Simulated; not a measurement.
# CdTe (P3_121): seeking the equilibrium cell

Where does the pressure of CdTe (P3_121) vanish?

Method: DFT r²SCAN, scalar-relativistic, plane waves, PAW.

## (1) The structure to begin with

Symmetry: P3_121, No. 152, trigonal system. The conventional cell has a = 4.625 Å, b = 4.625 Å, c = 10.500 Å, α = 90.00°, β = 90.00°, γ = 120.00°. Cd (site symmetry 2) has 4 Te at 2.89 to 2.91 Å as nearest neighbours. Around Te (site symmetry 2) lie 4 Cd at 2.89 to 2.91 Å.

Structure file:

```cif
data_structure
_symmetry_space_group_name_H-M 'P3_121'
_symmetry_Int_Tables_number 152
_cell_length_a 4.6247
_cell_length_b 4.6247
_cell_length_c 10.5000
_cell_angle_alpha 90.000
_cell_angle_beta 90.000
_cell_angle_gamma 120.000
_cell_volume 194.48
loop_
_atom_site_label
_atom_site_type_symbol
_atom_site_symmetry_multiplicity
_atom_site_Wyckoff_symbol
_atom_site_fract_x
_atom_site_fract_y
_atom_site_fract_z
_atom_site_occupancy
Cd1 Cd 3 a 0.00000 0.49363 0.66667 1
Te1 Te 3 b 0.00000 0.49712 0.16667 1
```

## (2) First run, at the start cell

input.yaml reads:

```yaml
crystal:
  lattice:
    - [4.6246684451, 0.0, 0.0]
    - [-2.3123342226, 4.0050803575, 0.0]
    - [0.0, 0.0, 10.499976]
  atoms:
    - { symbol: Cd, position: [0.0, 0.493627, 0.66666667] }
    - { symbol: Cd, position: [0.506373, 0.506373, 0.0] }
    - { symbol: Cd, position: [0.493627, 0.0, 0.33333333] }
    - { symbol: Te, position: [0.0, 0.497123, 0.16666667] }
    - { symbol: Te, position: [0.502877, 0.502877, 0.5] }
    - { symbol: Te, position: [0.497123, 0.0, 0.83333333] }
basis:
  ecutwfc: 420
  ecutrho_ratio: 4
kpoints:
  mp_grid: { grid: [6, 6, 2] }
hamiltonian:
  xc: pbe
scf:
  occupations: { method: gaussian, width: 0.05 }
output:
  forces: true
  stress: true
  eigenvalues: true
relax:
  f_tol: 0.03
  max_steps: 60
  cell: { stress_tol: 0.3 }
```

Launch:

```sh
dft run input.yaml --threads 4 --pin off --max-ram 10240MiB --backend cpu --events-out ev --progress --plain --runs-dir out
```

Output (excerpt; [...] marks lines left out):

```text
Warning: RAYON_NUM_THREADS=4 ignored (pool sized by the plan → 4); use --threads N
[...]
Pseudopotentials: kind: paw
Pseudopotential: Cd, paw, valence charge 20, recommended cutoff 420 eV (normal), Cd.paw
Pseudopotential: Te, paw, valence charge 16, recommended cutoff 420 eV (normal), Te.paw
Functional definition: PBE
[...]
Crystal: 6 atoms, lattice volume = 194.482 Å³
Basis set: ecut = 420 eV, 3821 PW (Γ), exchange–correlation on 64×64×144 points (8 copies of the dense FFT grid, shifted against one another)
Bands: 65, of which v1, the nominal top of the filled ones, is band 54 counted from 1 (53 counted from 0)
Symmetry: 6 space group operations
Space group: P3121 (ITA 152), of the structure as read, at distance tolerance 5.8e-5 Å
k-points: 14 of 72 (time reversal used)
[...]
SCF iter   1: F=—  HF=-45705.342686 eV  |F-HF|=—  |Δ(HF+E_count)|=         —  Δρ=1.08e-3  dr2=3.63e-3  ethr=1.77e-3  ⟨swp⟩=7.5  Hψ=3577  notcnv=0  defer=18
[...]
relax step   1: F+E_penalty+E_count = -45705.34375232 eV  Δ(F+E_penalty+E_count) = +0.000e0 eV  max|allowed force component| = 3.849e-3 eV/Å  Δτ_max = 0.0000 Å  P = -0.158 GPa  Ω = 194.482 Å³  (6 SCF iters, dr2 threshold 1.00e-7 eV, accepted)
[...]
SCF converged after 3 iterations
Free energy (F): -45705.343752 eV
[...]
E sigma→0 (E₀):  -45705.343269 eV
Entropy (-TS):   -0.000966 eV (-0.161 meV/atom)
Fermi energy:    8.214221 eV
[...]
--- Forces (eV/Å), atoms counted from 1 ---
  atom   1  Cd    -0.00067253     0.00116485     0.00000000
  atom   2  Cd    -0.00067253    -0.00116485    -0.00000000
  atom   3  Cd     0.00134505     0.00000000    -0.00000000
  atom   4  Te    -0.00192559     0.00333523     0.00000000
  atom   5  Te    -0.00192559    -0.00333523    -0.00000000
  atom   6  Te     0.00385119     0.00000000    -0.00000000
[...]
--- Stress (GPa, compression-positive) ---
       -0.171726       0.000000      -0.000000
       -0.000000      -0.171726      -0.000000
       -0.000000      -0.000000      -0.130902
  P = ⅓ Tr σ = -0.1581 GPa (-1.581 kbar)
--- Band table (eV; the first three rows and the last of 14) ---
[...]
--- Relaxed structure (1 steps of the walk, 1 accepted, 1 SCFs on fresh bases) ---
  F+E_penalty+E_count = -45705.34375233 eV   max|allowed force component| = 3.851e-3 eV/Å   (the final SCF, on the basis selected at the relaxed cell)
  cell:  # Å, volume = 194.4823 Å³
    - [4.624668445078707, 2.8867547990654726e-11, 0.0]
    - [-2.3123342225643535, 4.005080357504006, 0.0]
    - [0.0, 0.0, 10.499976]
  atoms:
    - { symbol: Cd, position: [2.7755575615628914e-17, 0.49362700000000004, 0.6666666666666667] }
    - { symbol: Cd, position: [0.506373, 0.506373, 0.0] }
    - { symbol: Cd, position: [0.493627, 0.0, 0.33333333333333337] }
    - { symbol: Te, position: [0.0, 0.49712300000000004, 0.16666666666666669] }
    - { symbol: Te, position: [0.502877, 0.502877, 0.5000000000000001] }
    - { symbol: Te, position: [0.497123, 4.0389678347315804e-28, 0.8333333333333336] }
```

Run time: 6.4 s. Hardware: 4 threads of Arm Neoverse V2, shared host; peak memory 0.64 GiB.

Relaxation path:

| step | energy from step 1 (meV/atom) | largest force component (eV/Å) | pressure (GPa) | volume (Å³/atom) |
| --- | --- | --- | --- | --- |
| 1 | 0.0 | 0.004 | -0.16 | 32.414 |
| 2 | 0.0 | 0.004 | -0.16 | 32.414 |

Step 1 is the start. Step 2 repeats the geometry before it on a plane-wave basis chosen anew for the final cell, which leaves the energy as it was. The run keeps the 6 symmetry operations that it found, so it can't reach a distortion that breaks them.

In short: volume 32.414 Å³/atom, pressure -0.16 GPa, no gap.

## (3) Another level, run 2

input.yaml reads:

```yaml
crystal:
  lattice:
    - [4.6246684451, 0.0, 0.0]
    - [-2.3123342226, 4.0050803575, 0.0]
    - [0.0, 0.0, 10.499976]
  atoms:
    - { symbol: Cd, position: [0.0, 0.493627, 0.6666666667] }
    - { symbol: Cd, position: [0.506373, 0.506373, 0.0] }
    - { symbol: Cd, position: [0.493627, 0.0, 0.3333333333] }
    - { symbol: Te, position: [0.0, 0.497123, 0.1666666667] }
    - { symbol: Te, position: [0.502877, 0.502877, 0.5] }
    - { symbol: Te, position: [0.497123, 0.0, 0.8333333333] }
basis:
  ecutwfc: 500
  ecutrho_ratio: 4
kpoints:
  mp_grid: { grid: [8, 8, 4] }
hamiltonian:
  xc: r2scan
scf:
  occupations: { method: gaussian, width: 0.05 }
output:
  forces: true
  stress: true
  eigenvalues: true
relax:
  f_tol: 0.02
  max_steps: 40
  cell: { stress_tol: 0.2, fix: [volume] }
```

Launch:

```sh
dft run input.yaml --threads 4 --pin off --max-ram 10240MiB --backend cpu --events-out ev --progress --plain --runs-dir out
```

Output (excerpt; [...] marks lines left out):

```text
Warning: RAYON_NUM_THREADS=4 ignored (pool sized by the plan → 4); use --threads N
[...]
[... 1 set-up line as earlier in the session ...]
Pseudopotential: Cd, paw, valence charge 20, recommended cutoff 500 eV (meta_gga), Cd.paw
Pseudopotential: Te, paw, valence charge 16, recommended cutoff 500 eV (meta_gga), Te.paw
Functional definition: r2SCAN
[...]
Crystal: 6 atoms, lattice volume = 194.482 Å³
Basis set: ecut = 500 eV, 4965 PW (Γ), exchange–correlation on 144×144×320 points (64 copies of the dense FFT grid, shifted against one another)
Bands: 65, of which v1, the nominal top of the filled ones, is band 54 counted from 1 (53 counted from 0)
[... 2 set-up lines as earlier in the session ...]
k-points: 35 of 256 (time reversal used)
[...]
       -1.326665       0.000000      -0.000000
        0.000000      -1.326665      -0.000000
       -0.000000      -0.000000      -1.133927
  P = ⅓ Tr σ = -1.2624 GPa (-12.624 kbar)
--- Band table (eV; the first three rows and the last of 35) ---
[...]
--- Relaxed structure (1 steps of the walk, 1 accepted, 1 SCFs on fresh bases) ---
  F+E_penalty+E_count = -45791.81496937 eV   max|allowed force component| = 8.415e-3 eV/Å   (the final SCF, on the basis selected at the relaxed cell)
  cell:  # Å, volume = 194.4823 Å³
    - [4.624668445078707, 2.8867547990654726e-11, 0.0]
    - [-2.3123342225643535, 4.005080357504006, 0.0]
    - [0.0, 0.0, 10.499976]
  atoms:
    - { symbol: Cd, position: [2.7755575615628914e-17, 0.49362700000000004, 0.6666666666666667] }
    - { symbol: Cd, position: [0.506373, 0.506373, 0.0] }
    - { symbol: Cd, position: [0.493627, 0.0, 0.33333333333333337] }
    - { symbol: Te, position: [0.0, 0.49712300000000004, 0.16666666666666666] }
    - { symbol: Te, position: [0.502877, 0.502877, 0.5000000000000001] }
    - { symbol: Te, position: [0.497123, 4.0389678347315804e-28, 0.8333333333333336] }
```

Wall time 33 s (4 threads of Arm Neoverse V2, shared host); peak memory 1.2 GiB.

The steps of the relaxation:

| step | energy from step 1 (meV/atom) | largest force component (eV/Å) | pressure (GPa) | volume (Å³/atom) |
| --- | --- | --- | --- | --- |
| 1 | 0.0 | 0.008 | -1.26 | 32.414 |
| 2 | 0.0 | 0.008 | -1.26 | 32.414 |

Step 1 is the start. Step 2 repeats the geometry before it on a plane-wave basis chosen anew for the final cell, which leaves the energy as it was.

Result: volume 32.414 Å³/atom, pressure -1.26 GPa, gap on the mesh 0.51 eV.

## (4) Volume adjusted, run 3

Edit input.yaml of step 3 so:

```diff
@@ -2,5 +2,5 @@
   lattice:
-    - [4.6246684451, 0.0, 0.0]
-    - [-2.3123342226, 4.0050803575, 0.0]
-    - [0.0, 0.0, 10.499976]
+    - [4.6116579438, 0.0, 0.0]
+    - [-2.3058289719, 3.9938129329, 0.0]
+    - [0.0, 0.0, 10.4704365957]
   atoms:
@@ -26,4 +26,4 @@
 relax:
-  f_tol: 0.02
+  f_tol: 0.01
   max_steps: 40
-  cell: { stress_tol: 0.2, fix: [volume] }
+  cell: { stress_tol: 0.1, fix: [volume] }
```

Launch:

```sh
dft run input.yaml --threads 4 --pin off --max-ram 10240MiB --backend cpu --events-out ev --progress --plain --runs-dir out
```

Output (excerpt; [...] marks lines left out):

```text
Warning: RAYON_NUM_THREADS=4 ignored (pool sized by the plan → 4); use --threads N
[...]
[... 4 set-up lines as earlier in the session ...]
[...]
Crystal: 6 atoms, lattice volume = 192.846 Å³
Basis set: ecut = 500 eV, 4917 PW (Γ), exchange–correlation on 144×144×320 points (64 copies of the dense FFT grid, shifted against one another)
Bands: 65, of which v1, the nominal top of the filled ones, is band 54 counted from 1 (53 counted from 0)
[... 2 set-up lines as earlier in the session ...]
k-points: 35 of 256 (time reversal used)
[...]
--- Relaxed structure (2 steps of the walk, 2 accepted, 1 SCFs on fresh bases) ---
  F+E_penalty+E_count = -45791.82692310 eV   max|allowed force component| = 6.941e-3 eV/Å   (the final SCF, on the basis selected at the relaxed cell)
  cell:  # Å, volume = 192.8455 Å³
    - [4.6007701895135, 1.5373085423188084e-34, -5.124361807729361e-35]
    - [-2.30038509475675, 3.984383861092837, 3.497721878808696e-19]
    - [-1.1634493723316562e-34, 9.169852413415111e-19, 10.520051954260987]
  atoms:
    - { symbol: Cd, position: [-7.67149345469942e-20, 0.49448478972513743, 0.6666666666666666] }
    - { symbol: Cd, position: [0.5055152102748626, 0.5055152102748626, -1.2108566818149473e-20] }
    - { symbol: Cd, position: [0.49448478972513743, 2.6481536735324493e-34, 0.3333333333333333] }
    - { symbol: Te, position: [-2.777475434926566e-17, 0.4982118267430587, 0.16666666666666663] }
    - { symbol: Te, position: [0.5017881732569411, 0.5017881732569411, 0.49999999999999994] }
    - { symbol: Te, position: [0.49821182674305875, -2.407412430484045e-35, 0.8333333333333333] }
```

It took 50 s on 4 threads of Arm Neoverse V2, shared host; peak memory 1.2 GiB.

How the relaxation went:

| step | energy from step 1 (meV/atom) | largest force component (eV/Å) | pressure (GPa) | volume (Å³/atom) |
| --- | --- | --- | --- | --- |
| 1 | 0.0 | 0.007 | -0.92 | 32.141 |
| 2 | -0.1 | 0.007 | -0.94 | 32.141 |
| 3 | -0.1 | 0.007 | -0.94 | 32.141 |

Step 1 is the start. Step 3 repeats the geometry before it on a plane-wave basis chosen anew for the final cell, which leaves the energy as it was.

In short: volume 32.141 Å³/atom, pressure -0.94 GPa, mesh gap 0.53 eV.

## (5) A new volume, run 4

input.yaml reads:

```yaml
crystal:
  lattice:
    - [4.5652459164, 0.0, 0.0]
    - [-2.2826229582, 3.9536189382, 0.0]
    - [0.0, 0.0, 10.4388226855]
  atoms:
    - { symbol: Cd, position: [0.0, 0.4944847897, 0.6666666667] }
    - { symbol: Cd, position: [0.5055152103, 0.5055152103, 0.0] }
    - { symbol: Cd, position: [0.4944847897, 0.0, 0.3333333333] }
    - { symbol: Te, position: [0.0, 0.4982118267, 0.1666666667] }
    - { symbol: Te, position: [0.5017881733, 0.5017881733, 0.5] }
    - { symbol: Te, position: [0.4982118267, 0.0, 0.8333333333] }
basis:
  ecutwfc: 500
  ecutrho_ratio: 4
kpoints:
  mp_grid: { grid: [8, 8, 4] }
hamiltonian:
  xc: r2scan
scf:
  occupations: { method: gaussian, width: 0.05 }
output:
  forces: true
  stress: true
  eigenvalues: true
relax:
  f_tol: 0.01
  max_steps: 40
  cell: { stress_tol: 0.1, fix: [volume] }
```

Launch:

```sh
dft run input.yaml --threads 4 --pin off --max-ram 10240MiB --backend cpu --events-out ev --progress --plain --runs-dir out
```

Output (excerpt; [...] marks lines left out):

```text
Warning: RAYON_NUM_THREADS=4 ignored (pool sized by the plan → 4); use --threads N
[...]
[... 4 set-up lines as earlier in the session ...]
[...]
Crystal: 6 atoms, lattice volume = 188.413 Å³
Basis set: ecut = 500 eV, 4773 PW (Γ), exchange–correlation on 144×144×320 points (64 copies of the dense FFT grid, shifted against one another)
Bands: 65, of which v1, the nominal top of the filled ones, is band 54 counted from 1 (53 counted from 0)
[... 1 set-up line as earlier in the session ...]
Space group: P3121 (ITA 152), of the structure as read, at distance tolerance 5.7e-5 Å
k-points: 35 of 256 (time reversal used)
[...]
--- Stress (GPa, compression-positive) ---
        0.021877       0.000000       0.000000
        0.000000       0.021877       0.000000
        0.000000       0.000000       0.152994
  P = ⅓ Tr σ = 0.0656 GPa (0.656 kbar)
--- Band table (eV; the first three rows and the last of 35) ---
[...]
--- Relaxed structure (1 steps of the walk, 1 accepted, 1 SCFs on fresh bases) ---
  F+E_penalty+E_count = -45791.83937093 eV   max|allowed force component| = 8.605e-3 eV/Å   (the final SCF, on the basis selected at the relaxed cell)
  cell:  # Å, volume = 188.4128 Å³
    - [4.565245916442973, 0.0, 0.0]
    - [-2.2826229582214865, 3.953618938162785, 0.0]
    - [0.0, 0.0, 10.4388226855]
  atoms:
    - { symbol: Cd, position: [0.0, 0.4944847897, 0.6666666666666667] }
    - { symbol: Cd, position: [0.5055152103, 0.5055152103, 0.0] }
    - { symbol: Cd, position: [0.4944847897, 0.0, 0.33333333333333337] }
    - { symbol: Te, position: [-2.7755575615628914e-17, 0.49821182669999997, 0.16666666666666663] }
    - { symbol: Te, position: [0.5017881733, 0.5017881733, 0.5] }
    - { symbol: Te, position: [0.4982118267, 0.0, 0.8333333333333334] }
```

Wall time 34 s (4 threads of Arm Neoverse V2, shared host); peak memory 1.1 GiB.

Step by step:

| step | energy from step 1 (meV/atom) | largest force component (eV/Å) | pressure (GPa) | volume (Å³/atom) |
| --- | --- | --- | --- | --- |
| 1 | 0.0 | 0.009 | 0.07 | 31.402 |
| 2 | 0.0 | 0.009 | 0.07 | 31.402 |

Step 1 is the start. Step 2 repeats the geometry before it on a plane-wave basis chosen anew for the final cell, which leaves the energy as it was. The run keeps the 6 symmetry operations that it found, so it can't reach a distortion that breaks them.

Result: volume 31.402 Å³/atom, pressure 0.07 GPa, mesh gap 0.61 eV.

## (6) The runs together

| run | functional | volume (Å³/atom) | pressure (GPa) | energy from the first of its functional (meV/atom) | k mesh |
| --- | --- | --- | --- | --- | --- |
| 1 | PBE | 32.414 | -0.16 | 0.0 | 6×6×2 |
| 2 | r2SCAN | 32.414 | -1.26 | 0.0 | 8×8×4 |
| 3 | r2SCAN | 32.141 | -0.94 | -2.0 | 8×8×4 |
| 4 | r2SCAN | 31.402 | 0.07 | -4.1 | 8×8×4 |

The functional changes along the chain: a cheaper one finds the volume first.

## (7) What came out

| quantity | value |
| --- | --- |
| volume | 31.402 Å³/atom |
| pressure | 0.07 GPa |
| conventional cell | a = 4.565 Å, b = 4.565 Å, c = 10.439 Å, α = 90.00°, β = 90.00°, γ = 120.00° |
| gap on the mesh | 0.61 eV |

The volume went from 32.41 to 31.40 Å³/atom (-3.1 %), where 0.07 GPa is left.

These are semilocal Kohn-Sham gaps, which aren't the measured quantity. Such gaps usually fall short of the measured ones; spin-orbit coupling, left out here, narrows gaps with Te, so the two errors partly cancel.
